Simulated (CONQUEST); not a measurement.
**ZrO2 under changes of volume**

One of the cells (10.990 Å³/atom); the others are scaled copies at fixed shape and fractional positions:

```
CELL_PARAMETERS angstrom
3.59928 0.00000 0.00000
0.00000 3.59928 0.00000
0.00000 0.00000 5.09015
ATOMIC_POSITIONS crystal
Zr 0.00000 0.00000 0.00000
Zr 0.50000 0.50000 0.50000
O 0.00000 0.50000 0.25000
O 0.50000 0.00000 0.75000
O 0.00000 0.50000 0.75000
O 0.50000 0.00000 0.25000
```

Measurements of this composition are mostly on another form, of space group No. 14.

```yaml
Program: CONQUEST 1.3
Functional: PBE
Potentials_or_basis: PseudoDojo NC PBE, SZP, grid of 40 × 40 × 60 points
k_mesh: 7 × 7 × 5
Occupations: fermi-dirac, width 0.05 eV
Spin: no spin polarisation
```

```tsv
volume (Å³/atom)	energy over the lowest point (meV/atom)	pressure (GPa)	gap on the mesh (eV)
10.331	117.60	32.8	2.66
10.551	?	?	?
10.770	47.36	19.4	2.59
10.990	25.18	13.4	2.55
11.210	10.04	8.6	2.51
11.430	1.71	3.8	2.48
11.650	0.00	-1.0	2.44
```

**Question.** What does the run at 10.551 Å³/atom give?

**Answer.** Energy over the lowest point 77.87 meV/atom; pressure 25.3 GPa; gap on the mesh 2.62 eV.

Worked out: A Birch-Murnaghan fit of order 3 (a polynomial in V^(-2/3)) to the other rows has its minimum at 11.61 Å³/atom with B0 = V·E''(V) = 223 GPa and B' = 3.7. It gives 77.99 meV/atom at 10.551 Å³/atom, against the run's 77.87, and -dE/dV = 25.5 GPa, against 25.3. A straight line through the other rows of the gap, of slope -1.83 eV per unit of ln V, gives 2.62 eV, against the run's 2.62.

Energies are extrapolated to zero smearing.

Caveats: the atomic basis is small; an odd mesh through Γ misses points on the zone boundary, where band edges often lie; the basis of atomic orbitals isn't converged, which shifts pressures, moduli and gaps; the run breaks the cell's symmetry a little (some runs). Spin-orbit coupling on Zr is left out.

Time and hardware: 7 timed runs behind this (PBE equation of state) took 93 s to 2.1 min of wall time each (median 1.7 min), on one thread of Intel Xeon Platinum 8259CL (Skylake/Cascade Lake). Launch command: `OMP_NUM_THREADS=1 Conquest`. The hosts were shared with other jobs.
